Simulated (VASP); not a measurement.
# HfS (P-6m2) in VASP: reference runs

Aim: a first look at HfS with PBE, on the cell as given and on a disturbed one.

All numbers are computed with VASP 6.6.1; they aren't measurements. Logs are shortened: lines on timing, memory, paths and dates and some standing lists are left out, and cuts for length are marked.

### 1 Starting point

The structure is hexagonal, space group P-6m2 (No. 187). The conventional cell has a = 3.385 Å, b = 3.385 Å, c = 3.429 Å, α = 90.00°, β = 90.00°, γ = 120.00°. Around Hf (site symmetry -6m2) lie 6 S at 2.60 Å. S (site symmetry -6m2) has 6 Hf at 2.60 Å as nearest neighbours.

The cell comes from a database or a generator and needn't be the stable form of this composition.

### 2 Single point, PBE

File INCAR:

```
PREC     = Accurate       # precision mode
ENCUT    = 520            # plane-wave cutoff, eV
EDIFF    = 1E-7           # SCF threshold, eV
ISMEAR   = -1             # smearing method
SIGMA    = 0.05           # smearing width, eV
LREAL    = F              # projectors in reciprocal space
LASPH    = T              # aspherical terms in the spheres
NELM     = 60             # most SCF steps
ALGO     = Normal         # electronic algorithm
ISIF     = 2              # what is computed and relaxed
LWAVE    = F              # write WAVECAR
LCHARG   = F              # write CHGCAR
GGA      = PE             # functional
NBANDS   = 15             # bands
```

File KPOINTS:

```
regular mesh
0
Gamma
  9 9 8
```

File POSCAR:

```
HfS
1.0
    3.3851959966      0.0000000000      0.0000000000
   -1.6925979983      2.9316657298      0.0000000000
    0.0000000000      0.0000000000      3.4292359600
Hf S
1 1
Direct
    0.0000000000      0.0000000000      0.0000000000
    0.6666666667      0.3333333333      0.5000000000
```

Potentials or basis: VASP PAW PBE potentials, release 64 (Hf_pv, S).

Run with:

```sh
$ cat potpaw_PBE.64/Hf_pv/POTCAR potpaw_PBE.64/S/POTCAR > POTCAR
$ mpirun -np 1 vasp_std > vasp.out
```

OUTCAR:

```text
PREC = Accurate
   ENCUT = 520
   EDIFF = 1E-7
   ISMEAR = -1
   LREAL = F
   LASPH = T
   NELM = 60
   ISIF = 2
   GGA = PE

 ion  position               nearest neighbor table
   1  0.000  0.000  0.000-   2 2.60   2 2.60   2 2.60   2 2.60   2 2.60   2 2.60
   2  0.667  0.333  0.500-   1 2.60   1 2.60   1 2.60   1 2.60   1 2.60   1 2.60

  LATTYP: Found a hexagonal cell.
 ALAT       =     3.3851959966
 C/A-ratio  =     1.0130095756

  Lattice vectors:

 A1 = (   3.3851959966,   0.0000000000,   0.0000000000)
 A2 = (  -1.6925979983,   2.9316657298,   0.0000000000)
 A3 = (   0.0000000000,   0.0000000000,   3.4292359600)

Analysis of symmetry for initial positions (statically):
=====================================================================
 Subroutine PRICEL returns:
 Original cell was already a primitive cell.

 Routine SETGRP: Setting up the symmetry group for a
 hexagonal supercell.

 Subroutine GETGRP returns: Found 12 space group operations
 (whereof 12 operations were pure point group operations)
 out of a pool of 24 trial point group operations.

The static configuration has the point symmetry D_3h.

Analysis of symmetry for dynamics (positions and initial velocities):
=====================================================================
 Subroutine PRICEL returns:
 Original cell was already a primitive cell.

 Routine SETGRP: Setting up the symmetry group for a
 hexagonal supercell.

 Subroutine GETGRP returns: Found 12 space group operations
 (whereof 12 operations were pure point group operations)
 out of a pool of 24 trial point group operations.

The dynamic configuration has the point symmetry D_3h.

 Subroutine INISYM returns: Found 12 space group operations
 (whereof 12 operations are pure point group operations),
 and found     1 'primitive' translations

----------------------------------------------------------------------------------------

                                     Primitive cell

  volume of cell :      34.0326

  direct lattice vectors                    reciprocal lattice vectors
     3.385195997  0.000000000  0.000000000     0.295403871  0.170551504  0.000000000
    -1.692597998  2.931665730  0.000000000     0.000000000  0.341103008  0.000000000
     0.000000000  0.000000000  3.429235960     0.000000000  0.000000000  0.291610146

  length of vectors
     3.385195997  3.385195997  3.429235960     0.341103008  0.341103008  0.291610146

  position of ions in fractional coordinates (direct lattice)
     0.000000000  0.000000000  0.000000000
     0.666666667  0.333333333  0.500000000

[... 115 lines left out ...]
   EMIN   =  10.00;   EMAX   =-10.00  energy-range for DOS
   EFERMI =   0.00;   METHOD = LEGACY
   ISMEAR =    -1;   SIGMA  =   0.05  broadening in eV -4-tet -1-fermi 0-gaus
   EFERMI_NEDOS =   21; number of points for ismear=-14 and -15
   IALGO  =     38    algorithm
   IMIX   =      4    mixing-type and parameters
     AMIX     =   0.40;   BMIX     =  1.00
     AMIX_MAG =   1.60;   BMIX_MAG =  1.00
  volume/ion in A,a.u.               =      17.02       114.83
  Fermi-wavevector in a.u.,A,eV,Ry     =   1.272964  2.405554 22.047405  1.620439
  Thomas-Fermi vector in A             =   2.405814
   LORBIT       =      0    0 simple, 1 ext, 2 COOP (PROOUT), +10 PAW based schemes
   GGA     = PE    functional components
   LHFCALC =     F    Hartree Fock is set to
   AEXX    =    0.0000 exact exchange contribution
   IVDW    =     0    specifies the selected vdW correction
   LEPSILON=     F    determine dielectric tensor
   LRPA    =     F    only Hartree local field effects (RPA)
 non-spin polarized calculation
  energy-cutoff  :      520.00
  volume of cell :       34.03
 maximum number of plane-waves:       937
 NGX is ok and might be reduce to    28
   NGX = 13   NGY = 13   NGZ = 13

 number of electron      16.0000003 magnetization

 Free energy of the ion-electron system (eV)
  ---------------------------------------------------
  ext. energy  EPLUGINS =         0.00000000
  ---------------------------------------------------
  free energy    TOTEN  =       -17.06549102 eV

  energy without entropy =      -17.06446004  energy(sigma->0) =      -17.06497553

 E-fermi :   8.0890     XC(G=0): -11.6420

 val. band max:        8.0750045263   @ k =   0.3333   0.3333   0.0000
 cond. band min:       8.3133134433   @ k =   0.1111   0.0000   0.3750
 fundamental gap:      0.2383089170
 Fermi energy:         8.0890083555

 k-point     1 :       0.0000    0.0000    0.0000
  band No.  band energies     occupation
      1     -23.3419      2.00000
      2     -23.0793      2.00000
      3     -23.0793      2.00000
      4      -8.2875      2.00000
      5       4.0123      2.00000
      6       4.0123      2.00000
      7       4.2043      2.00000
      8       4.9353      2.00000
      9       9.6114      0.00000
     10      10.6334      0.00000
     11      10.6334      0.00000
     12      11.0059      0.00000
     13      11.0059      0.00000
     14      15.7061      0.00000
[... 689 lines left out ...]
      2     -23.3294      2.00000
      3     -23.1219      2.00000
      4      -6.6258      2.00000
      5       0.8107      2.00000
      6       2.0444      2.00000
      7       3.3079      2.00000
      8       6.6857      2.00000
      9       9.8924      0.00000
     10      10.2646      0.00000
     11      11.9220      0.00000
     12      13.1949      0.00000
     13      14.0435      0.00000
     14      16.4370      0.00000
     15      17.8041      0.00000

 [... further k-points ...]

------------------------ aborting loop because EDIFF is reached ----------------------------------------

  FORCE on cell =-STRESS in cart. coord.  units (eV):
  Direction    XX          YY          ZZ          XY          YZ          ZX
  --------------------------------------------------------------------------------------
  -------------------------------------------------------------------------------------
  Total        0.2857618      0.2857618      0.4092561      0.0000000      0.0000000      0.0000000
  in kB       13.4529990     13.4529990     19.2668215      0.0000000      0.0000000      0.0000000
  external PRESSURE =      15.3909398 kB  Pullay stress =       0.0000000 kB

 VOLUME and BASIS-vectors are now :
 -----------------------------------------------------------------------------
  energy-cutoff  :      520.00
  volume of cell :       34.03
      direct lattice vectors                 reciprocal lattice vectors
     3.385195997  0.000000000  0.000000000     0.295403871  0.170551504  0.000000000
    -1.692597998  2.931665730  0.000000000     0.000000000  0.341103008  0.000000000
     0.000000000  0.000000000  3.429235960     0.000000000  0.000000000  0.291610146

 POSITION                                       TOTAL-FORCE (eV/Angst)
 -----------------------------------------------------------------------------------
      0.00000      0.00000      0.00000        -0.000000     -0.000000      0.000000
      1.69260      0.97722      1.71462         0.000000      0.000000      0.000000
 -----------------------------------------------------------------------------------
    total drift:                               -0.000000      0.000000      0.000000

  FREE ENERGIE OF THE ION-ELECTRON SYSTEM (eV)
  ---------------------------------------------------
  free  energy   TOTEN  =       -17.0654910190 eV

  energy  without entropy=      -17.0644600379  energy(sigma->0) =      -17.06497553
```

OSZICAR:

```text
N       E                     dE             d eps       ncg     rms          rms(c)
DAV:   1     0.476967570783E+02    0.47697E+02   -0.80308E+03  1800   0.996E+02
DAV:   2    -0.153003522928E+02   -0.62997E+02   -0.59205E+02  2402   0.215E+02
DAV:   3    -0.176354136743E+02   -0.23351E+01   -0.23268E+01  2297   0.321E+01
DAV:   4    -0.176525471221E+02   -0.17133E-01   -0.17131E-01  2248   0.345E+00
DAV:   5    -0.176527604387E+02   -0.21332E-03   -0.21331E-03  2339   0.364E-01    0.461E+01
DAV:   6    -0.171187451308E+02    0.53402E+00   -0.64394E-01  2003   0.583E+00    0.305E+01
DAV:   7    -0.170899209850E+02    0.28824E-01   -0.38898E-01  2136   0.466E+00    0.257E+00
DAV:   8    -0.170654576085E+02    0.24463E-01   -0.67609E-02  1982   0.198E+00    0.605E-01
DAV:   9    -0.170654809183E+02   -0.23310E-04   -0.60330E-03  2206   0.568E-01    0.377E-01
DAV:  10    -0.170654869787E+02   -0.60604E-05   -0.11472E-04  2332   0.743E-02    0.694E-02
DAV:  11    -0.170654941155E+02   -0.71367E-05   -0.23725E-05  2304   0.357E-02    0.400E-02
DAV:  12    -0.170654909949E+02    0.31205E-05   -0.56658E-06  2017   0.189E-02    0.122E-02
DAV:  13    -0.170654910190E+02   -0.24024E-07   -0.75890E-07  2361   0.622E-03
   1 F= -.17065491E+02 E0= -.17064976E+02  d E =-.103098E-02
```

It took 17 s on 1 thread of AMD EPYC 9R45 (Zen 5), shared host; peak memory 0.14 GiB.

Results:

| Quantity | Value |
| --- | --- |
| Free energy | -17.0655 eV |
| Pressure | 1.5 GPa |
| Band gap on the k mesh | none (metal or under the smearing width) |

### 3 Single point, PBE (atoms moved at random, drawn with an rms of 0.05 Å)

File INCAR:

```
PREC = Accurate
ENCUT = 520
EDIFF = 1E-7
ISMEAR = -1
SIGMA = 0.05
LREAL = False
LASPH = True
NELM = 80
ALGO = Normal
ISIF = 2
LWAVE = False
LCHARG = True
GGA = PE
LELF = True
LVHAR = True
NBANDS = 15
```

KPOINTS is that of step 2.

File POSCAR:

```
HfS
1.0
    3.3851959966      0.0000000000      0.0000000000
   -1.6925979983      2.9316657298      0.0000000000
    0.0000000000      0.0000000000      3.4292359600
Hf S
1 1
Direct
   -0.0053590000      0.0023600000      0.0060000000
    0.6648350000      0.3371690000      0.5139230000
```

Potentials or basis: VASP PAW PBE potentials, release 64 (Hf_pv, S).

Run with:

```sh
$ cat potpaw_PBE.64/Hf_pv/POTCAR potpaw_PBE.64/S/POTCAR > POTCAR
$ mpirun -np 1 vasp_std > vasp.out
```

OUTCAR:

```text
PREC = Accurate
   ENCUT = 520
   EDIFF = 1E-7
   ISMEAR = -1
   LREAL = False
   LASPH = True
   NELM = 80
   ISIF = 2
   GGA = PE

 ion  position               nearest neighbor table
   1  0.995  0.002  0.006-   2 2.58   2 2.58   2 2.59   2 2.61   2 2.61   2 2.63
   2  0.665  0.337  0.514-   1 2.58   1 2.58   1 2.59   1 2.61   1 2.61   1 2.63

  LATTYP: Found a hexagonal cell.
 ALAT       =     3.3851959966
 C/A-ratio  =     1.0130095756

  Lattice vectors:

 A1 = (   3.3851959966,   0.0000000000,   0.0000000000)
 A2 = (  -1.6925979983,   2.9316657298,   0.0000000000)
 A3 = (   0.0000000000,   0.0000000000,   3.4292359600)

Analysis of symmetry for initial positions (statically):
=====================================================================
 Subroutine PRICEL returns:
 Original cell was already a primitive cell.

 Routine SETGRP: Setting up the symmetry group for a
 hexagonal supercell.

 Subroutine GETGRP returns: Found  1 space group operations
 (whereof  1 operations were pure point group operations)
 out of a pool of 24 trial point group operations.

The static configuration has the point symmetry C_1 .

Analysis of symmetry for dynamics (positions and initial velocities):
=====================================================================
 Subroutine PRICEL returns:
 Original cell was already a primitive cell.

 Routine SETGRP: Setting up the symmetry group for a
 hexagonal supercell.

 Subroutine GETGRP returns: Found  1 space group operations
 (whereof  1 operations were pure point group operations)
 out of a pool of 24 trial point group operations.

The dynamic configuration has the point symmetry C_1 .

 Subroutine INISYM returns: Found  1 space group operations
 (whereof  1 operations are pure point group operations),
 and found     1 'primitive' translations

----------------------------------------------------------------------------------------

                                     Primitive cell

  volume of cell :      34.0326

  direct lattice vectors                    reciprocal lattice vectors
     3.385195997  0.000000000  0.000000000     0.295403871  0.170551504  0.000000000
    -1.692597998  2.931665730  0.000000000     0.000000000  0.341103008  0.000000000
     0.000000000  0.000000000  3.429235960     0.000000000  0.000000000  0.291610146

  length of vectors
     3.385195997  3.385195997  3.429235960     0.341103008  0.341103008  0.291610146

  position of ions in fractional coordinates (direct lattice)
     0.994641000  0.002360000  0.006000000
     0.664835000  0.337169000  0.513923000

  ion indices of the primitive-cell ions
   primitive index   ion index
                 1           1
                 2           2

----------------------------------------------------------------------------------------

 KPOINTS: regular mesh

Automatic generation of k-mesh.
 Grid dimensions read from file:
 generate k-points for:    9    9    8

 Generating k-lattice:

  Cartesian coordinates                     Fractional coordinates (reciprocal lattice)
     0.032822652  0.018950167  0.000000000     0.111111111 -0.000000000  0.000000000
[... 68 lines left out ...]
   number of dos      NEDOS =    301   number of ions     NIONS =      2
   total plane-waves  NPLWV =  21952
   dimension x,y,z NGX =    28 NGY =   28 NGZ =   28
   dimension x,y,z NGXF=    56 NGYF=   56 NGZF=   56
   ions per type =               1   1
   NGX,Y,Z   is equivalent  to a cutoff of  13.75, 13.75, 13.57 a.u.
   NGXF,Y,Z  is equivalent  to a cutoff of  27.50, 27.50, 27.15 a.u.
 SYSTEM =  unknown system
   PREC   = accura    normal or accurate (medium, high low for compatibility)
   ISTART =      0    job   : 0-new  1-cont  2-samecut
   ICHARG =      2    charge: 1-file 2-atom 10-const
   ISPIN  =      1    spin polarized calculation?
   LNONCOLLINEAR =      F non collinear calculations
   LSORBIT =      F    spin-orbit coupling
   LASPH  =      T    aspherical Exc in radial PAW
   ENCUT  =  520.0 eV  38.22 Ry    6.18 a.u.   6.29  6.29  6.38*2*pi/ulx,y,z
   NELM   =     80;   NELMIN=  2; NELMDL= -5     # of ELM steps
   EDIFF  = 0.1E-06   stopping-criterion for ELM
   LREAL  =      F    real-space projection
   EDIFFG = 0.1E-05   stopping-criterion for IOM
   NSW    =      0    number of steps for IOM
   IBRION =     -1    ionic relax: 0-MD 1-quasi-New 2-CG
   NFREE  =      0    steps in history (QN), initial steepest desc. (CG)
   ISIF   =      2    stress and relaxation
   ISYM   =      2    0-nonsym 1-usesym 2-fastsym
   POTIM  = 0.5000    time-step for ionic-motion
   TEBEG  =    0.0;   TEEND  =   0.0 temperature during run
   PSTRESS=    0.0 pullay stress
   NELECT =      16.0000    total number of electrons
   NUPDOWN=      -1.0000    fix difference up-down
   EMIN   =  10.00;   EMAX   =-10.00  energy-range for DOS
   EFERMI =   0.00;   METHOD = LEGACY
   ISMEAR =    -1;   SIGMA  =   0.05  broadening in eV -4-tet -1-fermi 0-gaus
   EFERMI_NEDOS =   21; number of points for ismear=-14 and -15
   IALGO  =     38    algorithm
   IMIX   =      4    mixing-type and parameters
     AMIX     =   0.40;   BMIX     =  1.00
     AMIX_MAG =   1.60;   BMIX_MAG =  1.00
  volume/ion in A,a.u.               =      17.02       114.83
  Fermi-wavevector in a.u.,A,eV,Ry     =   1.272964  2.405554 22.047405  1.620439
  Thomas-Fermi vector in A             =   2.405814
   LORBIT       =      0    0 simple, 1 ext, 2 COOP (PROOUT), +10 PAW based schemes
   GGA     = PE    functional components
   LHFCALC =     F    Hartree Fock is set to
   AEXX    =    0.0000 exact exchange contribution
   IVDW    =     0    specifies the selected vdW correction
   LEPSILON=     F    determine dielectric tensor
   LRPA    =     F    only Hartree local field effects (RPA)
 non-spin polarized calculation
  energy-cutoff  :      520.00
  volume of cell :       34.03
 maximum number of plane-waves:       937
 NGX is ok and might be reduce to    28
   NGX = 13   NGY = 13   NGZ = 13

 number of electron      16.0000000 magnetization

 Free energy of the ion-electron system (eV)
  ---------------------------------------------------
  ext. energy  EPLUGINS =         0.00000000
  ---------------------------------------------------
  free energy    TOTEN  =       -17.06154039 eV

  energy without entropy =      -17.06051424  energy(sigma->0) =      -17.06102732

 E-fermi :   8.0877     XC(G=0): -11.6416

 val. band max:        8.0732831462   @ k =   0.0000   0.0000   0.3750
 cond. band min:       8.3028080787   @ k =  -0.1111   0.1111   0.3750
 fundamental gap:      0.2295249326
 Fermi energy:         8.0876794283

 k-point     1 :       0.0000    0.0000    0.0000
  band No.  band energies     occupation
      1     -23.3408      2.00000
      2     -23.0791      2.00000
      3     -23.0780      2.00000
      4      -8.2875      2.00000
      5       4.0031      2.00000
      6       4.0151      2.00000
      7       4.1775      2.00000
      8       4.9650      2.00000
      9       9.6095      0.00000
     10      10.5982      0.00000
     11      10.6513      0.00000
     12      10.9789      0.00000
     13      11.0569      0.00000
     14      15.6957      0.00000
[... 689 lines left out ...]
      2     -23.2818      2.00000
      3     -23.2563      2.00000
      4      -6.4447      2.00000
      5       0.3727      2.00000
      6       2.4978      2.00000
      7       3.0192      2.00000
      8       7.5412      1.99996
      9       8.3743      0.00646
     10       9.3388      0.00000
     11      11.1366      0.00000
     12      13.7796      0.00000
     13      14.9760      0.00000
     14      16.6669      0.00000
     15      17.9001      0.00000

 [... further k-points ...]

------------------------ aborting loop because EDIFF is reached ----------------------------------------

  FORCE on cell =-STRESS in cart. coord.  units (eV):
  Direction    XX          YY          ZZ          XY          YZ          ZX
  --------------------------------------------------------------------------------------
  -------------------------------------------------------------------------------------
  Total        0.2765741      0.3196666      0.4268540     -0.0471474      0.0045724      0.0100921
  in kB       13.0204637     15.0491568     20.0952898     -2.2195899      0.2152594      0.4751141
  external PRESSURE =      16.0549701 kB  Pullay stress =       0.0000000 kB

 VOLUME and BASIS-vectors are now :
 -----------------------------------------------------------------------------
  energy-cutoff  :      520.00
  volume of cell :       34.03
      direct lattice vectors                 reciprocal lattice vectors
     3.385195997  0.000000000  0.000000000     0.295403871  0.170551504  0.000000000
    -1.692597998  2.931665730  0.000000000     0.000000000  0.341103008  0.000000000
     0.000000000  0.000000000  3.429235960     0.000000000  0.000000000  0.291610146

 POSITION                                       TOTAL-FORCE (eV/Angst)
 -----------------------------------------------------------------------------------
      3.36306      0.00692      0.02058         0.093032      0.042370      0.252036
      1.67991      0.98847      1.76236        -0.093032     -0.042370     -0.252036
 -----------------------------------------------------------------------------------
    total drift:                                0.000042     -0.000022      0.000023

  FREE ENERGIE OF THE ION-ELECTRON SYSTEM (eV)
  ---------------------------------------------------
  free  energy   TOTEN  =       -17.0615403895 eV

  energy  without entropy=      -17.0605142441  energy(sigma->0) =      -17.06102732
```

Run time: 1.9 min. Hardware: 1 thread of AMD EPYC 9R45 (Zen 5), shared host; peak memory 0.26 GiB.

Results:

- Free energy: -17.0615 eV
- Pressure: 1.6 GPa
- Largest force: 0.272 eV/Å
- Band gap on the k mesh: none (metal or under the smearing width)

Forces in eV/Å, atoms in the order of the input:
```
Hf   0.093  0.042  0.252
S   -0.093 -0.042 -0.252
```

Levels at points of the mesh, in eV from the Fermi level:
```csv
k point,band 4,band 5,band 6,band 7,band 8,band 9,band 10,band 11,band 12,band 13
"(0.00, 0.00, 0.00)",-16.38,-4.08,-4.07,-3.91,-3.12,1.52,2.51,2.56,2.89,2.97
"(0.00, 0.00, 0.50)",-14.79,-8.89,-3.69,-3.61,-0.04,-0.02,1.95,2.06,2.18,4.96
```

The run has no spin-orbit coupling, so splittings on Hf are missing.
